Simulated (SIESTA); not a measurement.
The system is CrN.

```
Cr N
1.0
     0.00000    2.19986    2.19986
     2.19986    0.00000    2.19986
     2.19986    2.19986    0.00000
Cr N
1 1
Cartesian
  3.2998 3.2998 3.2998
  0.0000 0.0000 0.0000
```

The cell comes from a database or a generator and needn't be the stable form of this composition.

- Program: SIESTA 5.4.2
- Task: single point
- Functional: PBEsol
- Potentials or basis: PseudoDojo 0.4 standard (PBEsol files)
- Basis: DZP (energy shift 0.003 Ry; two zetas on semicore shells)
- Grid cutoff: 800 Ry
- Energy shift: 0.003 Ry
- k mesh: 10 × 10 × 10
- Occupations: fermi-dirac, width 0.05 eV
- Spin: collinear spin, ferromagnetic start
- Starting moments: [3.0, 0.0] μB

On this cell: pressure -8.1 GPa; largest force zero by symmetry; net moment 1.91 μB per cell; site moments Cr +2.06; N -0.15 μB; band gap on the k mesh none (metal or under the smearing width).

The same run follows on a disturbed copy (atoms moved at random, drawn with an rms of 0.05 Å):

```xyz
2
Lattice="0.0000 2.1999 2.1999 2.1999 0.0000 2.1999 2.1999 2.1999 0.0000" Properties=species:S:1:pos:R:3 pbc="T T T"
Cr    3.3132    3.2936    3.3557
N    -0.0045    0.0304   -0.0088
```

Task: What changes?

Result: The energy (extrapolated to zero smearing) moves by +17.6 meV/atom; pressure -7.7 GPa; largest force 0.914 eV/Å; net moment 1.88 μB per cell; site moments Cr +2.03; N -0.15 μB; band gap on the k mesh none (metal or under the smearing width).

Forces in eV/Å, atoms in the order of the input:
```
Cr  -0.146  0.433 -0.792
N    0.144 -0.431  0.790
```

Stress tensor (GPa, compression positive):
```
-7.42  4.84 -2.54
 4.84 -7.60  0.86
-2.54  0.86 -7.95
```

Caveats: the basis of atomic orbitals isn't converged, which shifts pressures, moduli and gaps; a cell with one magnetic atom can't hold antiferromagnetic order, which such compounds often take.

Cost: of two timed runs behind this (PBEsol single point; inputs of 2 atoms), the shorter took 4.6 min of wall time and the longer 4.7 min, on one thread of AMD EPYC 7R43 (Zen 3). Launch command of the longer: `siesta < CrN.fdf > CrN.out 2>&1`. The hosts were shared with other jobs.
